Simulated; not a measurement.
# Bands of SnP

```
Sn P
1.0
    -1.91550    1.91550    2.98150
     1.91550   -1.91550    2.98150
     1.91550    1.91550   -2.98150
Sn P
1 1
Direct
  0.00000 0.00000 0.00000
  0.42800 0.42800 0.00000
```

Atom numbers follow the list: Sn1, P2.

The conventional cell has a = 3.831 Å, b = 3.831 Å, c = 5.963 Å, α = 90.00°, β = 90.00°, γ = 90.00°. Sn (atom 1) has 5 P at 2.55 to 2.74 Å as nearest neighbours. P (atom 2) has 5 Sn at 2.55 to 2.74 Å as nearest neighbours.

The cell is COD entry 4343767, as deposited and not checked against the literature; nothing was relaxed.

No spin–orbit coupling, which matters for the heavy atoms here.

Computed with DFT, PBE, all-electron LAPW, scalar-relativistic.

The runs use a Γ-centred 13×13×13 k mesh, Fermi–Dirac smearing of 0.05 eV, basis error target 0.5 meV/atom, no spin polarisation.

Points in fractions of the reciprocal vectors of this cell: Γ (0, 0, 0), X (0, 0, 0.5), P (0.25, 0.25, 0.25), N (0, 0.5, 0), M (0.5, 0.5, -0.5), S (0.353, 0.647, -0.353), S0 (-0.353, 0.353, 0.353). The path joins them by straight lines in the order Γ–X–P–N–Γ–M–S–S0–Γ; legs that retrace an earlier one aren't tabulated. Energies are in eV from the Fermi level.

(1) Metal or insulator at this level of theory?

(2) Tabulate bands 16 to 20, counted from the lowest band of the run, along the path.

Results:

(1) No gap opens: metallic or semimetallic.

(2) 
| k (1/Å) | point | band 16 | band 17 | band 18 | band 19 | band 20 |
| --- | --- | --- | --- | --- | --- | --- |
| 0.00 | Γ | -1.47 | -1.47 | -1.14 | 4.19 | 4.62 |
| 0.17 |  | -1.65 | -1.31 | -0.21 | 3.95 | 4.31 |
| 0.33 |  | -2.09 | -1.75 | 1.13 | 3.15 | 3.72 |
| 0.50 |  | -2.65 | -2.33 | 0.57 | 3.09 | 3.52 |
| 0.66 |  | -3.17 | -3.02 | -1.07 | 2.55 | 4.83 |
| 0.83 |  | -3.94 | -3.58 | -2.27 | 2.14 | 5.66 |
| 0.99 |  | -5.00 | -3.85 | -2.81 | 1.89 | 6.36 |
| 1.16 | X | -5.57 | -3.94 | -2.96 | 1.81 | 6.68 |
| 1.23 |  | -5.64 | -3.98 | -2.84 | 1.88 | 6.41 |
| 1.31 |  | -5.82 | -4.10 | -2.52 | 2.10 | 5.78 |
| 1.39 |  | -5.88 | -4.28 | -2.08 | 2.44 | 5.01 |
| 1.46 |  | -5.75 | -4.50 | -1.56 | 2.89 | 4.24 |
| 1.54 |  | -5.59 | -4.73 | -1.05 | 3.41 | 3.53 |
| 1.61 |  | -5.41 | -4.97 | -0.62 | 2.99 | 4.00 |
| 1.69 | P | -5.20 | -5.20 | -0.45 | 2.77 | 4.64 |
| 1.80 |  | -5.05 | -4.84 | -0.48 | 2.61 | 4.74 |
| 1.92 |  | -4.62 | -4.11 | -0.56 | 2.28 | 5.01 |
| 2.04 |  | -3.98 | -3.26 | -0.61 | 1.93 | 5.12 |
| 2.16 |  | -3.22 | -2.45 | -0.50 | 1.62 | 4.50 |
| 2.27 |  | -2.46 | -1.84 | 0.00 | 1.36 | 3.51 |
| 2.39 |  | -2.05 | -1.23 | 0.77 | 1.24 | 2.63 |
| 2.51 | N | -1.97 | -0.83 | 0.78 | 1.84 | 2.17 |
| 2.65 |  | -1.94 | -0.89 | 0.81 | 2.00 | 2.15 |
| 2.79 |  | -1.85 | -1.03 | 0.87 | 2.17 | 2.43 |
| 2.92 |  | -1.71 | -1.18 | 0.87 | 2.34 | 3.04 |
| 3.06 |  | -1.54 | -1.31 | 0.67 | 2.71 | 3.71 |
| 3.20 |  | -1.40 | -1.38 | 0.18 | 3.25 | 4.28 |
| 3.34 |  | -1.45 | -1.27 | -0.58 | 3.85 | 4.56 |
| 3.48 | Γ | -1.47 | -1.47 | -1.14 | 4.19 | 4.62 |
| 3.63 |  | -1.59 | -1.59 | -0.41 | 3.43 | 4.79 |
| 3.78 |  | -1.90 | -1.90 | 0.02 | 2.72 | 4.45 |
| 3.93 |  | -2.28 | -2.28 | -0.79 | 3.45 | 3.89 |
| 4.08 |  | -2.66 | -2.66 | -1.88 | 3.41 | 4.82 |
| 4.23 |  | -2.96 | -2.96 | -2.71 | 3.06 | 6.31 |
| 4.38 |  | -3.20 | -3.16 | -3.16 | 2.85 | 7.60 |
| 4.54 | M | -3.35 | -3.22 | -3.22 | 2.78 | 8.05 |
| 4.60 |  | -3.78 | -3.21 | -2.79 | 2.85 | 7.86 |
| 4.67 |  | -4.25 | -3.15 | -2.33 | 3.04 | 7.40 |
| 4.74 |  | -4.68 | -3.06 | -1.89 | 3.35 | 6.84 |
| 4.81 |  | -5.01 | -2.93 | -1.49 | 3.75 | 6.24 |
| 4.88 |  | -5.23 | -2.77 | -1.12 | 4.18 | 5.65 |
| 4.95 |  | -5.32 | -2.57 | -0.76 | 4.54 | 5.07 |
| 5.02 | S | -5.29 | -2.34 | -0.42 | 4.51 | 4.67 |
| 5.20 |  | -4.73 | -1.92 | 0.14 | 3.63 | 4.01 |
| 5.37 |  | -3.53 | -1.38 | 0.88 | 2.57 | 2.67 |
| 5.55 |  | -2.24 | -0.91 | 1.04 | 1.90 | 1.95 |
| 5.73 |  | -2.24 | -0.91 | 1.04 | 1.90 | 1.95 |
| 5.91 |  | -3.53 | -1.38 | 0.88 | 2.57 | 2.67 |
| 6.09 |  | -4.73 | -1.92 | 0.14 | 3.63 | 4.01 |
| 6.27 | S0 | -5.29 | -2.34 | -0.42 | 4.51 | 4.67 |
| 6.43 |  | -4.89 | -1.70 | 0.40 | 3.30 | 4.12 |
| 6.60 |  | -4.22 | -1.02 | 1.29 | 2.41 | 3.26 |
| 6.77 |  | -3.42 | -0.63 | 2.15 | 2.23 | 2.40 |
| 6.93 |  | -2.57 | -0.77 | 1.56 | 2.73 | 3.04 |
| 7.10 |  | -1.82 | -1.11 | 0.66 | 3.47 | 3.69 |
| 7.26 |  | -1.37 | -1.31 | -0.38 | 3.89 | 4.42 |
| 7.43 | Γ | -1.47 | -1.47 | -1.14 | 4.19 | 4.62 |

Cost: the run behind this (2 atoms in its input) took 76 s of wall time on one thread of Arm Neoverse V2, with a peak memory of 0.54 GiB. The command was `dft run input.yaml --threads 1 --pin off --max-ram 2048MiB --backend cpu --events-out ev --progress --plain --runs-dir out`. The host was shared, so the time is rough. The program was a development build.
